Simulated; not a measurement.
## H8N2O, one structure, two calculations

Cell: a computed structure from the Materials Project (it need not be an observed phase), atoms as given.

Space group Pnma (No. 62); a = 8.8243, b = 4.4435, c = 8.7588 Å.

| site | Wyckoff | site symmetry | x | y | z |
| --- | --- | --- | --- | --- | --- |
| H1 | 4c | .m. | 0.8535 | 0.2500 | 0.3003 |
| H2 | 8d | 1 | 0.8310 | 0.5503 | 0.4984 |
| H3 | 8d | 1 | 0.5875 | 0.5654 | 0.3696 |
| H4 | 4c | .m. | 0.5685 | 0.2500 | 0.5844 |
| H7 | 4c | .m. | 0.6818 | 0.2500 | 0.1711 |
| H8 | 4c | .m. | 0.0195 | 0.2500 | 0.4262 |
| N33 | 4c | .m. | 0.6364 | 0.2500 | 0.0622 |
| N37 | 4c | .m. | 0.4780 | 0.2500 | 0.6576 |
| O | 4c | .m. | 0.7931 | 0.2500 | 0.3939 |

One atom of each set is listed.

First run. Level of theory: DFT, PBE, plane waves and PAW, scalar-relativistic, 420 eV cutoff, Γ-centred 3×5×3 k-points, Fermi–Dirac smearing 0.02 eV.

| site | V_zz (10²¹ V/m²) | η |
| --- | --- | --- |
| H1 | 4.25 | 0.06 |
| H2 | 1.48 | 0.07 |
| H3 | 3.26 | 0.12 |
| H4 | 3.56 | 0.12 |
| H7 | 2.97 | 0.04 |
| H8 | 2.85 | 0.03 |
| N33 | -1.83 | 0.95 |
| N37 | -7.85 | 0.05 |
| O | 13.71 | 0.10 |

Second run. The same atoms and settings, except that the functional is r2SCAN and the cutoff is 500 eV.

(1) What does the second run give?

Results:

(1) 

```
site   V_zz     η  change of V_zz
  H1   4.18  0.06           -0.07
  H2   1.39  0.08           -0.09
  H3   3.20  0.12           -0.06
  H4   3.50  0.13           -0.06
  H7   2.90  0.04           -0.07
  H8   2.78  0.03           -0.07
 N33  -1.89  0.95           -0.06
 N37  -8.04  0.06           -0.19
   O  14.35  0.07           +0.64
```

The largest change of V_zz is on O, from 13.71 to 14.35. In per cent, |V_zz| changes by -6 to -2 on H, +2 to +3 on N, +5 on O (all sites that start above 0.5).

The lattice is static: at room temperature ammonium and NH₃ may turn and average the couplings of their hydrogen.
For the first run: The largest force is 0.3 eV/Å, so the atoms aren't at the calculated equilibrium and relaxing them would move these values.
For the second run: The largest force is 0.7 eV/Å, so the atoms aren't at the calculated equilibrium and relaxing them would move these values.

Cost: of two timed runs behind this (inputs of 44 atoms), the shorter took 27 s of wall time and the longer 56 s, on one thread of Intel Xeon Platinum 8375C (Ice Lake). Launch command: `dft run input.yaml --threads 1 --pin off --max-ram 2560MiB --backend cpu --events-out ev --progress --plain --runs-dir out`. The hosts were shared with other jobs. The program was a development build.
